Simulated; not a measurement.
Ge (diamond)

Method: r²SCAN, scalar-relativistic; no spin polarisation; PAW, 500 eV, Γ-centred 12×12×12 mesh, 0.05 eV Gaussian smearing. The datasets are the program's generated set soft_2.

```yaml
crystal:
  lattice:
    - [0.00000, 2.83675, 2.83675]
    - [2.83675, 0.00000, 2.83675]
    - [2.83675, 2.83675, 0.00000]
  atoms:
    - { symbol: Ge, position: [0.50000, 0.50000, 0.50000] }
    - { symbol: Ge, position: [0.75000, 0.75000, 0.75000] }
```

The cell is relaxed to zero pressure at this level.

Path: Γ–X–U | K–Γ–L–W–X, with Γ = (0.000, 0.000, 0.000), X = (0.500, 0.000, 0.500), U = (0.625, 0.250, 0.625), K = (0.375, 0.375, 0.750), L = (0.500, 0.500, 0.500), W = (0.500, 0.250, 0.750) in reciprocal vectors of the calculation's cell.

Q: Is it a metal or an insulator, and if it has a gap, where are the band edges on this path?

A: An insulator with a gap of 0.36 eV on the path, the valence band topping at Γ and the conduction band bottoming at Γ; the smallest direct gap is 0.36 eV.

Bands as a text map, energy in eV from the Fermi level (dashes), each leg drawn with the same width:
```
  3.71 |                           *******  **          
  3.43 |             *      *    **       **     *      
  3.14 | * *                *               *           
  2.86 |            *        *   *                      
  2.57 |* * *                 ***          *      *     
  2.29 | *         *                                    
  2.00 |                  **                       *    
  1.71 |  *  *    *      *  *             *             
  1.43 | *              *    *                      *   
  1.14 |   *  *  *  ****         *       *           *  
  0.86 |    *  *****          *   **                  **
  0.57 |     **                 *   *                   
  0.29 |*                      *     ****               
  0.00 |------------------------------------------------
 -0.29 |*                    ****                       
 -0.57 | *                  *   **                      
 -0.86 |                      *   *                     
 -1.14 |  *                * *     *                    
 -1.43 | *                          **                  
 -1.71 |                  *           ****              
 -2.00 |   *                                            
 -2.29 |                 *  *    *        *             
 -2.57 |    *                *           * *            
 -2.86 |  *           ***                               
 -3.14 |     *     ***     *                *           
 -3.43 |      *****                       *  *       ***
 -3.71 |         **               *                **   
 -4.00 |           *      * *              *  *  **     
        Γ      X      UK       Γ       L       W       X
```

**What was measured.** “Temperature-dependent photoluminescence in Ge: experiment and theory”, 2020, arxiv:2003.00143 reports, for a bulk crystal of Ge at 0 K: band gap 0.744 eV (indirect).

The results are compared with them further down.

**Against experiment.** Measured gap of Ge: 0.744 eV (indirect; 0 K; “Temperature-dependent photoluminescence in Ge: experiment and theory”, 2020, arxiv:2003.00143). This calculation gives 0.36 eV (-0.38 eV). 3 values of this kind are on record (0.666 to 0.807 eV); this one was drawn at random among those near their median. Kohn–Sham gaps of semilocal functionals mostly fall below measured ones. Temperature and excitons aren't in the calculation.

Timing: a run of the r2SCAN single point behind this (2 atoms in its input) took 13 s (wall time) on 2 threads (processor not recorded). The program was a development build.
